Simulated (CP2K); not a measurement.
Runs of CP2K 2026.2 on SiO2. Symmetry: R32, No. 155, trigonal system. Conventional cell: a = 7.951 Å, b = 7.951 Å, c = 7.850 Å, α = 90.00°, β = 90.00°, γ = 120.00°. Si (site symmetry 2) is surrounded by 4 O at 1.61 to 1.62 Å. Around O (site symmetry 2) lie 2 Si at 1.61 Å. O (site symmetry 2) is surrounded by 2 Si at 1.62 Å. The cell comes from a database or a generator and needn't be the stable form of this composition.

```csv
level,potentials or basis,smearing,EPS_DEFAULT,NGRIDS,points a segment of the path (NPOINTS),bands added on the path,CUTOFF of the grids,gap on the mesh (eV),pressure (GPa),largest force (eV/Å)
PBEsol,"POTENTIAL_UZH Si GTH-PBE-q4, O GTH-PBE-q6; TZVP-MOLOPT-PBE-GTH basis",fermi-dirac 0.01 eV,1.0E-9,5,10,2,600 Ry,5.66,(a),0.38
LDA,"GTH_POTENTIALS Si GTH-PADE-q4, O GTH-PADE-q6; TZVP-MOLOPT-PBE-GTH basis",fermi-dirac 0.05 eV,1.0E-9,5,6,4,600 Ry,(b),-2.1,0.16
TB-mBJ,"POTENTIAL_UZH Si GTH-PBE-q4, O GTH-PBE-q6; TZVP-MOLOPT-PBE-GTH basis",fermi-dirac 0.01 eV,1.0E-9,4,8,4,850 Ry,6.68,-,-
r2SCAN,"POTENTIAL_UZH Si GTH-SCAN-q4, O GTH-SCAN-q6; TZVP-MOLOPT-SCAN-GTH basis",fermi-dirac 0.05 eV,1.0E-10,5,8,2,850 Ry,6.33,-0.6,0.17
```

Alike in all rows: task band structure; no spin polarisation; cell as given; k mesh 5 × 5 × 5.

Q: Fill in the values left out.

A: (a) 3.3; (b) 5.52.

Caveats: the basis of atomic orbitals isn't converged, which shifts pressures, moduli and gaps; the potentials were made for another functional, which shifts forces and pressure (some runs); this is a model potential without an energy functional, so only levels have meaning (some runs).

Runs at the PBE level aren't shown here.

Wall time of the runs with 9 atoms in the input: LDA band structure, 37 s; PBEsol band structure, 43 s; r2SCAN band structure, 97 s; TB-mBJ band structure, 2.3 min. They ran on 3 MPI ranks of Intel Xeon Platinum 8488C (Sapphire Rapids). Launch command: `OMP_NUM_THREADS=1 mpirun -n 3 cp2k.psmp -i sio2_bands.inp -o sio2_bands.out`. This isn't a like-for-like benchmark. The hosts were shared with other jobs, which can slow a run.
